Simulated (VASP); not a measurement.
A run of VASP 6.6.1 is set up as follows.

The input INCAR:

```
SYSTEM = MgSe
PREC = Accurate
ENCUT = 520
EDIFF = 1E-6
ISMEAR = 0
SIGMA = 0.02
LREAL = .FALSE.
LASPH = .TRUE.
NELM = 60
ALGO = Fast
ISIF = 2
LWAVE = .FALSE.
LCHARG = .TRUE.
GGA = PE
LELF = .TRUE.
LVHAR = .TRUE.
NBANDS = 16
```

Contents of KPOINTS:

```
regular mesh
0
G
  9 9 4
  0 0 0
```

File POSCAR:

```
MgSe
1.0
    4.2559143858      0.0422146721     -0.0004221467
   -2.0913982145      3.7068482585     -0.0004104293
   -0.0006816718     -0.0011588420      6.9510753384
Mg Se
2 2
Direct
    0.7109417110      0.3904361715      0.5166408972
    0.3904361715      0.7109417110      1.0166408972
    0.6157156718      0.2829064457      0.8583591028
    0.2829064457      0.6157156718      0.3583591028
```

Potentials or basis: VASP PAW PBE potentials, release 64 (Mg, Se).

Run with:

```bash
$ cat potpaw_PBE.64/Mg/POTCAR potpaw_PBE.64/Se/POTCAR > POTCAR
$ mpirun -np 1 vasp_std > vasp.out
```

Task: Estimate the largest force.

Result: 1.371 eV/Å.

Task: What does it give for the band gap on the k mesh?

Result: 2.01 eV, direct.

Task: Estimate the pressure.

Result: 1.7 GPa.

Stress tensor (GPa, compression positive):
```
-0.10  0.20 -1.89
 0.20  0.13 -3.28
-1.89 -3.28  4.99
```

Caveat: forces of over 1 eV/Å show positions far from the minimum, so gaps and moduli don't describe the material at rest.

Run time: the PBE single point behind this (4 atoms in its input) needed 4.7 min (wall time) on one MPI rank of Intel Xeon Platinum 8375C (Ice Lake). The host was shared with other jobs, which can slow a run.
